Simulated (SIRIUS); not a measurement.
# TiSi: single point with PBE

TiSi:

```
Ti Si
1.0
     1.81618   -2.11762    0.00000
     1.81618    2.11762    0.00000
     0.00000    0.00000    3.80393
Ti Si
1 1
Direct
  0.49130 0.55567 0.90372
  0.00870 0.94433 0.59628
```

The cell comes from a database or a generator and needn't be the stable form of this composition.

The cell isn't the ideal one: all Si atoms moved 0.8 Å in one direction.

```
Program                                     : SIRIUS 7.10.0
Task                                        : single point
Functional                                  : PBE
Potentials or basis                         : PseudoDojo 0.4.1 PBE standard (scalar relativistic)
Cutoff                                      : 1152 eV
Density cutoff                              : 4606 eV
k mesh                                      : 10 × 10 × 7
Occupations                                 : fermi-dirac, width 0.05 eV
Spin                                        : no spin polarisation
Libxc names                                 : ["XC_GGA_X_PBE", "XC_GGA_C_PBE"]
Energy tol                                  : 1e-08 Ha
Density tol                                 : 1e-06
Mixer                                       : anderson
Mixing beta                                 : 0.7
Max scf                                     : 100
Radial cutoff for the potentials' integrals : 6.5 bohr
```

- Pressure: 42.8 GPa
- Largest force: 9.258 eV/Å
- Band gap on the k mesh: none (metal or under the smearing width)

Forces in eV/Å, atoms in the order of the input:
```
Ti  -3.489 -1.997  8.340
Si   3.489  1.997 -8.340
```

Stress tensor (GPa, compression positive):
```
 55.90  -7.26 -21.59
 -7.26  39.89 -14.95
-21.59 -14.95  32.62
```

Run time: 4.1 min on 1 thread of Arm Neoverse V2, with other jobs on the host, peak memory 1.7 GiB.

Caveat: the pressure on the cell as given is tens of GPa; forces of over 1 eV/Å show positions far from the minimum, so gaps and moduli don't describe the material at rest.
